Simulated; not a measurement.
# ZrSiS (001): surface energy and levels

Aim: for ZrSiS, compute energy, relaxation and work function or band edges of the (001) face.

Method: DFT PBEsol, scalar-relativistic, plane waves, PAW.

1 further run of the same task is left out (set aside as unsound or not needed).

**1. Starting point**

It takes space group P4/nmm (No. 129, tetragonal). Conventional cell: a = 3.518 Å, b = 3.518 Å, c = 8.032 Å, α = 90.00°, β = 90.00°, γ = 90.00°. Around Zr (site symmetry 4mm) lie 5 S at 2.64 to 2.81 Å and 4 Si at 2.80 Å. Si (site symmetry -4m2) has 4 Si at 2.49 Å and 4 Zr at 2.80 Å as nearest neighbours. S (site symmetry 4mm) is surrounded by 5 Zr at 2.64 to 2.81 Å.

Coordinates:

```xyz
6
Lattice="3.5180 0.0000 0.0000 0.0000 3.5180 0.0000 0.0000 0.0000 8.0323" Properties=species:S:1:pos:R:3 pbc="T T T"
Zr    0.0000    1.7590    2.1765
Zr    1.7590    0.0000    5.8558
Si    0.0000    0.0000    0.0000
Si    1.7590    1.7590    0.0000
S     0.0000    1.7590    4.9821
S     1.7590    0.0000    3.0502
```

It is the result of an earlier relaxation at this level (volume 16.57 Å³/atom; gap on the mesh: none (metal)).

**2. Bulk reference on the slab's mesh**

Input file input.yaml:

```yaml
crystal:
  lattice:
    - [3.5179692723, 0.0, 0.0]
    - [0.0, 3.5179692723, 0.0]
    - [0.0, 0.0, 8.0323039817]
  atoms:
    - { symbol: Zr, position: [0.0, 0.5, 0.2709649849] }
    - { symbol: Zr, position: [0.5, 0.0, 0.7290350151] }
    - { symbol: Si, position: [0.0, 0.0, 0.0] }
    - { symbol: Si, position: [0.5, 0.5, 0.0] }
    - { symbol: S, position: [0.0, 0.5, 0.6202626302] }
    - { symbol: S, position: [0.5, 0.0, 0.3797373698] }
basis:
  ecutwfc: 420
kpoints:
  mp_grid: { grid: [10, 10, 5] }
hamiltonian:
  xc: pbesol
scf:
  occupations: { method: gaussian, width: 0.1 }
output:
  forces: true
  stress: true
  eigenvalues: true
```

On the command line:

```bash
$ dft run input.yaml --threads 1 --pin off --max-ram 2560MiB --backend cpu --events-out ev --progress --plain --runs-dir out
```

Standard output (excerpt; [...] marks lines left out):

```text
[...]
SCF converged after 7 iterations
Free energy (F): -11278.098322 eV
[...]
E sigma→0 (E₀):  -11278.094908 eV
Entropy (-TS):   -0.006829 eV (-1.138 meV/atom)
Fermi energy:    13.077997 eV
[...]
--- Forces (eV/Å), atoms counted from 1 ---
  atom   1  Zr     0.00000000     0.00000000    -0.00107589
  atom   2  Zr     0.00000000     0.00000000     0.00107589
  atom   3  Si     0.00000000     0.00000000    -0.00000000
  atom   4  Si     0.00000000     0.00000000     0.00000000
  atom   5  S      0.00000000     0.00000000    -0.00318633
  atom   6  S      0.00000000     0.00000000     0.00318633
[...]
--- Stress (GPa, compression-positive) ---
       -0.022241       0.000000       0.000000
        0.000000      -0.022241       0.000000
        0.000000       0.000000       0.015284
  P = ⅓ Tr σ = -0.0097 GPa (-0.097 kbar)
--- Band table (eV; the first three rows and the last of 63) ---
[...]
```

It took 15 s on 1 thread of Intel Xeon at 2.70GHz, shared host; peak memory 0.46 GiB.

Bulk reference and slab share their plane, in-plane mesh and smearing. Its energy with the smearing taken to zero: -1879.6825 eV/atom.

**3. The (001) slab**

Planes are indexed in the bulk's conventional cell (P4/nmm (No. 129)), a = 3.518 Å, b = 3.518 Å, c = 8.032 Å, α = 90.00°, β = 90.00°, γ = 90.00°.

The slab is a (001) slab, 14.1 Å thick as cut, with 15 Å of vacuum; its outer planes are S (top) and S (bottom).

The slab as cut. Layers, bottom to top:

| plane | atoms per cell | height over the lowest (Å) |
| --- | --- | --- |
| 1 | S | 0.00 |
| 2 | Zr | 0.87 |
| 3 | Si2 | 3.05 |
| 4 | Zr | 5.23 |
| 5 | S | 6.10 |
| 6 | S | 8.03 |
| 7 | Zr | 8.91 |
| 8 | Si2 | 11.08 |
| 9 | Zr | 13.26 |
| 10 | S | 14.13 |

**4. Single point on the unrelaxed (001) slab**

The cell repeats along c, and a dipole correction in the vacuum removes the field between the copies.

Input file input.yaml:

```yaml
crystal:
  lattice:
    - [3.5179692723, 0.0, 0.0]
    - [0.0, 3.5179692723, 0.0]
    - [0.0, 0.0, 29.1326359573]
  atoms:
    - { symbol: S, position: [0.0, 0.5, 0.2574432335] }
    - { symbol: Zr, position: [0.5, 0.0, 0.2874334088] }
    - { symbol: Si, position: [0.0, 0.0, 0.3621425127] }
    - { symbol: Si, position: [0.5, 0.5, 0.3621425127] }
    - { symbol: Zr, position: [0.0, 0.5, 0.4368516167] }
    - { symbol: S, position: [0.5, 0.0, 0.466841792] }
    - { symbol: S, position: [0.0, 0.5, 0.533158208] }
    - { symbol: Zr, position: [0.5, 0.0, 0.5631483833] }
    - { symbol: Si, position: [0.0, 0.0, 0.6378574873] }
    - { symbol: Si, position: [0.5, 0.5, 0.6378574873] }
    - { symbol: Zr, position: [0.0, 0.5, 0.7125665912] }
    - { symbol: S, position: [0.5, 0.0, 0.7425567665] }
basis:
  ecutwfc: 420
kpoints:
  mp_grid: { grid: [10, 10, 1] }
hamiltonian:
  xc: pbesol
scf:
  occupations: { method: gaussian, width: 0.1 }
output:
  forces: true
  stress: true
  eigenvalues: true
  write_density: true
  write_potential: true
  elf: true
  volumetric_format: npy
efield:
  axis: 3
  dipole_correction: true
```

On the command line:

```bash
$ dft run input.yaml --threads 1 --pin off --max-ram 2560MiB --backend cpu --events-out ev --progress --plain --runs-dir out
```

Standard output (excerpt; [...] marks lines left out):

```text
Warning: RAYON_NUM_THREADS=1 ignored (pool sized by the plan → 1); use --threads N
[...]
Pseudopotentials: kind: paw
Pseudopotential: S, paw, valence charge 6, recommended cutoff 420 eV (normal), S.paw
Pseudopotential: Zr, paw, valence charge 12, recommended cutoff 420 eV (normal), Zr.paw
Pseudopotential: Si, paw, valence charge 4, recommended cutoff 420 eV (normal), Si.paw
Functional definition: PBEsol
[...]
Crystal: 12 atoms, lattice volume = 360.549 Å³
Basis set: ecut = 420 eV, 7037 PW (Γ), exchange–correlation on 48×48×400 points (8 copies of the dense FFT grid, shifted against one another)
Bands: 56, of which v1, the nominal top of the filled ones, is band 44 counted from 1 (43 counted from 0)
Symmetry: 8 space group operations
k-points: 21 of 100
[...]
SCF iter   1: F=—  HF=-22555.476155 eV  |F-HF|=—  |Δ(HF+E_count)|=         —  Δρ=4.08e-3  dr2=4.33e-1  ethr=1.77e-3  p=0.000 e·Å  D=5.82e-14 V/Å  ΔV_dip=-0.00 eV  dr2_dipole=1.95e-7  V_vac-E_F(+/−)=4.15/4.15 eV  ⟨swp⟩=7.9  Hψ=5761  notcnv=0
[...]
WARN: The input density's exchange-correlation potential varies sharply where the density is thin. Do not read a vacuum level from v_tot or v_xc, or from such a field of the output density. On a cell that repeats whose density bears no net charge and no dipole along the vacuum's axis use [...]
SCF converged after 7 iterations
Free energy (F): -22555.459117 eV
[...]
E sigma→0 (E₀):  -22555.452663 eV
Entropy (-TS):   -0.012908 eV (-1.076 meV/atom)
Fermi energy:    5.202952 eV
Dipole field:    D = -0.000001 V/Å  (p = -0.000001 e·Å, saw-weighted, corrected)
Work function:   Φ+ = 4.4696 eV   Φ− = 4.4696 eV
Levels:          The Fermi level and band energies are counted from a zero that moves with the ramp; work functions are not
[...]
--- Forces (eV/Å), atoms counted from 1 ---
  atom   1  S     -0.00000000     0.00000000    -0.44073654
  atom   2  Zr    -0.00000000     0.00000000     0.62642746
  atom   3  Si     0.00000000     0.00000000    -0.10102689
  atom   4  Si    -0.00000000     0.00000000    -0.10102689
  atom   5  Zr    -0.00000000     0.00000000     0.04077861
  atom   6  S     -0.00000000     0.00000000    -0.02534520
  atom   7  S     -0.00000000     0.00000000     0.02534571
  atom   8  Zr     0.00000000     0.00000000    -0.04077861
[...]
--- Stress (GPa, compression-positive) ---
       -1.648500       0.000000      -0.000000
        0.000000      -1.648500       0.000000
       -0.000000       0.000000      -0.004020
  P = ⅓ Tr σ = -1.1003 GPa (-11.003 kbar)
--- Band table (eV; the first three rows and the last of 21) ---
[...]
```

Run time: 63 s. Hardware: 1 thread of Intel Xeon at 2.70GHz, shared host; peak memory 0.68 GiB.

From the log: work function 4.47 eV.

Density in a lattice plane of the grid's cell (edges 3.52 and 29.13 Å, at 0.000 of the third edge), which holds Zr and Si and S.

Values in e/Å³, 12 rows by 6 columns:
```
0.00 0.00 0.00 0.00 0.00 0.00
0.00 0.00 0.00 0.00 0.00 0.00
0.10 0.29 1.09 0.44 1.09 0.29
0.42 0.31 0.13 0.08 0.13 0.31
0.19 0.24 1.36 3.08 1.36 0.24
0.06 0.11 0.37 0.67 0.37 0.11
0.19 0.15 0.12 0.12 0.12 0.15
0.42 0.39 0.28 0.23 0.28 0.39
0.10 0.10 0.18 0.36 0.18 0.10
0.00 0.00 0.00 0.00 0.00 0.00
0.00 0.00 0.00 0.00 0.00 0.00
0.00 0.00 0.00 0.00 0.00 0.00
```
Columns run along the first of these edges and rows up along the second, over one cell in 6 and 12 even steps from the bottom left corner. Atoms in the plane (fractional): Zr at (0.50, 0.29), Si at (0.00, 0.36), S at (0.50, 0.47), Zr at (0.50, 0.56), Si at (0.00, 0.64), S at (0.50, 0.74).

ELF in the same plane.

Ten even steps from '0' (0.00) to '9' (0.91):
```
000000
000000
000000
015751
178187
324542
344144
972227
218681
018981
279597
971017
366266
318681
101310
000000
000000
000000
000000
000000
```
Columns run along the first of these edges and rows up along the second, over one cell in 6 and 20 even steps from the bottom left corner. Atoms in the plane (fractional): Zr at (0.50, 0.29), Si at (0.00, 0.36), S at (0.50, 0.47), Zr at (0.50, 0.56), Si at (0.00, 0.64), S at (0.50, 0.74).

Both are smooth fields of the valence electrons: close to the nuclei they are not physical.

Maxima of ELF outside the ion cores: 0.92 beside S, off the lines to its neighbours, 0.9 Å from S; 0.91 in the shell around S, 0.8 Å from S; 0.87 on the S–Zr line, 0.9 Å from S.

[end of part 1 of 2]
